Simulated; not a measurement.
The system is MnGe.

```
CELL_PARAMETERS angstrom
4.72500 0.00000 0.00000
0.00000 4.72500 0.00000
0.00000 0.00000 4.72500
ATOMIC_POSITIONS crystal
Ge 0.15764 0.15764 0.15764
Ge 0.65764 0.34236 0.84236
Ge 0.84236 0.65764 0.34236
Ge 0.34236 0.84236 0.65764
Mn 0.86289 0.86289 0.86289
Mn 0.36289 0.63711 0.13711
Mn 0.13711 0.36289 0.63711
Mn 0.63711 0.13711 0.36289
```

The cell is a database's computed one.

Base run:

```yaml
Program: an electronic-structure code
Functional: PBE
Potentials_or_basis: built-in PAW
Cutoff: "420 eV (not typed: the program's choice for these potentials)"
k_mesh: 6 × 6 × 6
Occupations: fermi-dirac, width 0.05 eV
Spin: collinear spin, random start
Starting_moments: "[0.0, 0.0, 0.0, 0.0, -1.19, 0.49, -0.92, 0.38] μB"
```

Its results: band gap on the k mesh none (metal or under the smearing width); pressure 2.9 GPa; largest force 0.093 eV/Å.

Q: After a change of settings the same cell gave: band gap on the k mesh none (metal or under the smearing width); pressure -5.7 GPa; largest force 0.284 eV/Å. Which change was it?
A. spin from collinear spin, random start to no spin polarisation
B. spin from collinear spin, random start to collinear spin, ferrimagnetic start; moments at the start from [0.0, 0.0, 0.0, 0.0, -1.19, 0.49, -0.92, to [0.0, 0.0, 0.0, 0.0, 4.0, -2.0, 4.0, -2.
C. spin from collinear spin, random start to collinear spin, ferromagnetic start; moments at the start from [0.0, 0.0, 0.0, 0.0, -1.19, 0.49, -0.92, to [0.0, 0.0, 0.0, 0.0, 4.0, 4.0, 4.0, 4.0]

A: A.

Caveats: the starting moments weren't kept (some runs).

Time and hardware: 4 timed runs behind this (PBE single point; inputs of 8 atoms) took 6 s to 3.2 min of wall time each, on 4 threads of Arm Neoverse V2. Launch command: `dft run input.yaml --threads 4 --pin off --max-ram 11264MiB --backend cpu --events-out ev --progress --plain --runs-dir out`. The hosts were shared, and the program was a development build.
